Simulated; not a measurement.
## Carriers in ZnSe (F-43m)

```yaml
crystal:
  lattice:
    - [0.00000, 2.78376, 2.78376]
    - [2.78376, 0.00000, 2.78376]
    - [2.78376, 2.78376, 0.00000]
  atoms:
    - { symbol: Zn, position: [0.00000, 0.00000, 0.00000] }
    - { symbol: Se, position: [0.75000, 0.75000, 0.75000] }
```

The conventional cell has a = 5.568 Å, b = 5.568 Å, c = 5.568 Å, α = 90.00°, β = 90.00°, γ = 90.00°. Around Zn (atom 1) lie 4 Se at 2.41 Å. Se (atom 2) is surrounded by 4 Zn at 2.41 Å.

Level of theory, where no other is named: LDA, all-electron LAPW, with spin-orbit coupling. k mesh 8×8×8, fixed occupations, basis error target 1 meV/atom. The cell was relaxed by PAW under this functional, which moved its volume by -5 % from the database entry's.

Extrema are searched on a 10×10×10 mesh and refined by Newton steps; masses come from band slopes 0.005 Å⁻¹ away, 1/m* = (1/ħ²) d²E/dk², negative for holes (the finite step makes the lightest masses up to about 3 % heavy). k is in units of the reciprocal vectors.

**Question.** Where are the band edges, and is the gap direct?

**Answer.** The valence maximum lies at Gamma (0.000, 0.000, 0.000) and the conduction minimum at Gamma (0.000, 0.000, 0.000), so the Kohn-Sham gap of 1.119 eV is direct.

**Question.** What are the electron masses at the edge?

**Answer.** The principal masses are 0.0878, 0.0878, 0.0878 mₑ. One valley has a density-of-states mass (m₁m₂m₃)^(1/3) = 0.0878; the direction-averaged conductivity mass 3/Σ(1/mᵢ) is 0.0878 mₑ.

**Question.** Several bands lie at or near the hole edge, or its surface isn't an ellipsoid. What are the masses by direction?

**Answer.** 

```
direction  branch from the edge (spin pairs averaged)  its level at the point (eV from the edge)   m*/mₑ
      100                                           1                                      0.000  -0.526
      100                                           2                                      0.000  -0.115
      100                                           3                                     -0.401  -0.255
      110                                           1                                      0.000  -0.925
      110                                           2                                      0.000  -0.105
      110                                           3                                     -0.401  -0.255
      111                                           1                                      0.000   -1.19
      111                                           2                                      0.000  -0.103
      111                                           3                                     -0.401  -0.255
     11-2                                           1                                      0.000  -0.925
     11-2                                           2                                      0.000  -0.105
     11-2                                           3                                     -0.401  -0.255
```

**Question.** What gap does PAW give in the same cell?

**Answer.** 1.119 eV, 0 meV from the LAPW value.

**Question.** What does spin-orbit coupling change?

**Answer.** The gap goes from 1.250 to 1.119 eV. The valence levels at the maximum lie at 0.000, 0.000, -0.401 eV (pairs).

**Question.** Cells strained by ±0.5 % (all lengths, zz alone, equal engineering shears γ in yz, zx, xy; ions relaxed) give deformation potentials. How do the edge levels move, in eV per unit strain against the centre of the top valence set?

**Answer.** 

```tsv
point	k	side	bands	level (eV)	d/dlnV	d/dε_zz	d/dγ	split/ε_zz	split/γ
Gamma	0.00 0.00 0.00	valence	4	0.000	0.00	0.00	0.00*	2.59	6.41
Gamma	0.00 0.00 0.00	conduction	2	1.119	-4.16	-4.16	-0.02*	–	–
X	0.50 0.50 0.00	valence	2	-2.444	3.88	7.72	-0.02*	–	–
X	0.50 0.50 0.00	conduction	2	2.562	2.37	5.64	-0.01*	–	–
X	0.50 0.00 0.50	valence	2	-2.444	3.88	1.95	-0.02*	–	–
X	0.50 0.00 0.50	conduction	2	2.562	2.37	0.74	-0.01*	–	–
L	0.00 0.50 0.00	valence	2	-0.968	1.59	1.58	-1.97	–	–
L	0.00 0.50 0.00	conduction	2	2.317	-1.73	-1.73	-4.00	–	–
L	0.50 0.50 0.50	valence	2	-0.968	1.59	1.58	5.88	–	–
L	0.50 0.50 0.50	conduction	2	2.317	-1.73	-1.73	11.96	–	–
```

The quartet at Γ splits by 2|b|ε_zz and by 2√3|d|(γ/2), so |b| = 1.30 eV and |d| = 3.70 eV.

Sets with another level within 0.15 eV are left out, since it mixes in under strain; the reference set stays in any case. Entries marked * vanish by symmetry to first order; what they show is the residue of the finite step. These cells use a basis error target of 0.5 meV/atom.

Limits of these numbers: semilocal gaps are low, and what follows the gap (onsets, screening, light masses) shifts with it; the frozen-core PAW files of the compared runs were fitted under PBE, their cores solved anew for this functional.

Run times: 13 timed runs behind this (inputs of 2 atoms) took 13 s to 11 min of wall time each (median 2.4 min), on one thread of Arm Neoverse V1. Among them: LDA band structure with spin-orbit coupling, 2.4 min. Launch command: `dft run input.yaml --threads 1 --pin off --max-ram 3072MiB --backend cpu --events-out ev --progress --plain --runs-dir out`. The hosts were shared, and the program was a development build.
